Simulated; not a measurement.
## AgI (Iodargyrite): the effect of functional

The system is AgI (Iodargyrite).

```
CELL_PARAMETERS angstrom
4.59000 0.00000 0.00000
-2.29500 3.97506 0.00000
0.00000 0.00000 7.52000
ATOMIC_POSITIONS crystal
I 0.33333 0.66667 0.50000
I 0.66667 0.33333 0.00000
Ag 0.33333 0.66667 0.13000
Ag 0.66667 0.33333 0.63000
```

Alike in all runs:

| Item | Value |
| --- | --- |
| Program | unnamed code |
| Task | band structure |
| Potentials or basis | all-electron LAPW, scalar-relativistic |
| Cutoff | 236 eV (chosen from the basis error) |
| Basis error allowed | 0.002 eV/atom |
| k mesh | 7 × 7 × 4 |
| Occupations | fermi-dirac, width 0.05 eV |
| Spin | no spin polarisation |

| functional | gap on the mesh (eV) | pressure (GPa) |
| --- | --- | --- |
| LDA | 1.09 | -2.4 |
| PBEsol | ? | ? |
| r2SCAN | 1.88 | 1.2 |

Task: What does the run with functional PBEsol give?

Result: gap on the mesh 1.24 eV; pressure -0.7 GPa.

Caveats: spin-orbit coupling is left out, which moves the levels of the heavy elements.

Runs at the PBE level aren't shown here.

Wall-clock times with 4 atoms in the input: LDA band structure, 46 s; PBEsol band structure, 48 s; r2SCAN band structure, 49 s. They ran on 2 threads of Arm Neoverse V2. Each time covers all that its run computed. The hosts were shared, and the program was a development build.
